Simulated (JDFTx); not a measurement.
HfS:

```
Hf S
1.0
     3.38520    0.00000    0.00000
    -1.69260    2.93167    0.00000
     0.00000    0.00000    3.42924
Hf S
1 1
Direct
  0.00000 0.00000 0.00000
  0.66667 0.33333 0.50000
```

The cell comes from a database or a generator and needn't be the stable form of this composition.

```yaml
Program: JDFTx 1.7.0 (patched build)
Task: single point
Functional: PBE
Potentials_or_basis: PseudoDojo-SR-PBE-0.5-standard
Cutoff: 789 eV
Density_cutoff: 6313 eV
k_mesh: 9 × 9 × 8
Occupations: fermi-dirac, width 0.05 eV
Spin: no spin polarisation
```

On this cell: pressure 2.3 GPa; largest force under 0.003 eV/Å; band gap on the k mesh none (metal or under the smearing width).

The same run follows on a disturbed copy (atoms moved at random, drawn with an rms of 0.05 Å):

```xyz
2
Lattice="3.3852 0.0000 0.0000 -1.6926 2.9317 0.0000 0.0000 0.0000 3.4292" Properties=species:S:1:pos:R:3 pbc="T T T"
Hf   -0.0221    0.0069    0.0206
S     1.6799    0.9885    1.7624
```

Problem. What does the disturbed cell give?

Solution. The energy (extrapolated to zero smearing) moves by +2.0 meV/atom; pressure 2.3 GPa; largest force 0.273 eV/Å; band gap on the k mesh none (metal or under the smearing width).

Forces in eV/Å, atoms in the order of the input:
```
Hf   0.093  0.042  0.253
S   -0.093 -0.043 -0.253
```

Stress tensor (GPa, compression positive):
```
 1.96 -0.22  0.05
-0.22  2.17  0.02
 0.05  0.02  2.91
```

Caveats: the empty levels aren't tightly converged (some runs).

Timing: of two timed runs behind this (PBE single point; inputs of 2 atoms), the shorter needed 51 s of wall time and the longer 4.6 min, on one thread of Arm Neoverse V2. Launch command: `jdftx -c 1 -i HfS.in -o HfS.out`. The hosts were shared, so the times are rough.
